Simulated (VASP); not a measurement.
Runs of VASP 6.6.1 on BeSe. Symmetry: F-43m, No. 216, cubic system. The conventional cell has a = 5.070 Å, b = 5.070 Å, c = 5.070 Å, α = 90.00°, β = 90.00°, γ = 90.00°. Se (site symmetry -43m) is surrounded by 4 Be at 2.20 Å. Around Be (site symmetry -43m) lie 4 Se at 2.20 Å. 

```csv
task,level,potentials or basis,spin,cell,k mesh,cutoff (eV),smearing,grid for exact exchange (PRECFOCK),exchange at q = 0,other keys,mesh quality,gap on the mesh (eV),pressure (GPa)
single point,r2SCANh+D3(BJ),"VASP PAW PBE potentials, release 64 (Se, Be)",off,as given,5 × 5 × 5,520,gaussian 0.1 eV,Normal,truncated,-,coarse,(a),(b)
density of states,vdW-DF,"VASP PAW PBE potentials, release 64 (Se, Be)","SOC, no magnetisation",volume scaled by 1.25,7 × 7 × 7,520,tetrahedron,-,-,IMIX = 1; AMIX = 0.1,not flagged,-,-6.8
single point,PBE,"VASP PAW PBE potentials, release 64 (Se_GW, Be_GW)",off,as given,9 × 9 × 9,550,gaussian 0.05 eV,-,-,-,not flagged,2.60,5.6
relaxation of cell and atoms,BLYP,"VASP PAW PBE potentials, release 64 (Se, Be)","SOC, no magnetisation","relaxed from: atoms moved at random, drawn with an rms of 0.05 Å",7 × 7 × 7,600,fermi-dirac 0.1 eV,-,-,-,not flagged,-,0.0
```

Q: Fill in the values left out.

A: (a) 3.82; (b) 3.1.

Caveats: some runs use coarse meshes; the PAW data sets were made with another functional, which shifts forces and pressure a little (some runs); an odd mesh through Γ misses points on the zone boundary, where band edges often lie (some runs).

A k mesh can miss the band edges, and rows without SOC leave out spin-orbit coupling on Se.

Timing: 4 timed runs behind this (inputs of 2 atoms) took 8.6 s to 21 min of wall time each, on one MPI rank of AMD EPYC 9R45 (Zen 5). Of these: PBE single point, 8.6 s; r2SCANh+D3(BJ) single point, 2.1 min; BLYP cell relaxation with spin-orbit coupling, 21 min. Launch command of the longest: `mpirun -np 1 vasp_ncl > vasp.out`. This isn't a like-for-like benchmark. The hosts were shared with other jobs.
